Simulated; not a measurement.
# HfPt: what relativity and spin–orbit coupling change

```
Hf Pt
1.0
     3.23000    0.00000    0.00000
     0.00000    3.23000    0.00000
     0.00000    0.00000    3.23000
Hf Pt
1 1
Cartesian
  0.0000 0.0000 0.0000
  1.6150 1.6150 1.6150
```

Atom numbers follow the list: Hf1, Pt2.

Conventional cell: a = 3.230 Å, b = 3.230 Å, c = 3.230 Å, α = 90.00°, β = 90.00°, γ = 90.00°. Around Hf (atom 1) lie 8 Pt at 2.80 Å. Pt (atom 2) is surrounded by 8 Hf at 2.80 Å.

The geometry is COD entry 1522741, unchecked; take it as a test cell.

One fixed cell is solved with PBE by all-electron LAPW under different relativistic treatments. Pressure is positive in compression.

Numerical set-up: a Γ-centred 11×11×11 k mesh, Fermi–Dirac smearing of 0.03 eV, basis error target 1 meV/atom, no spin polarisation.

Task: One of the runs gave P (GPa) = 21.16, lowest level at Γ above −25 eV, from the valence-band top or, without a gap, the Fermi level (eV) = -12.29. Which setting was it?
A. scalar-relativistic
B. with spin–orbit coupling
C. non-relativistic

Result: A. The full set:
```tsv
setting	P (GPa)	lowest level at Γ above −25 eV, from the valence-band top or, without a gap, the Fermi level (eV)
scalar-relativistic	21.16	-12.29
non-relativistic	40.71	-17.73
with spin–orbit coupling	20.86	-13.12
```

Run times: 3 timed runs behind this (inputs of 2 atoms) took 19 s to 3.4 min of wall time each, on one thread of Intel Xeon 6975P-C (Granite Rapids). Launch command: `dft run input.yaml --threads 1 --pin off --max-ram 2048MiB --backend cpu --events-out ev --progress --plain --runs-dir out`. The hosts were shared, so the times are rough. The program was a development build.
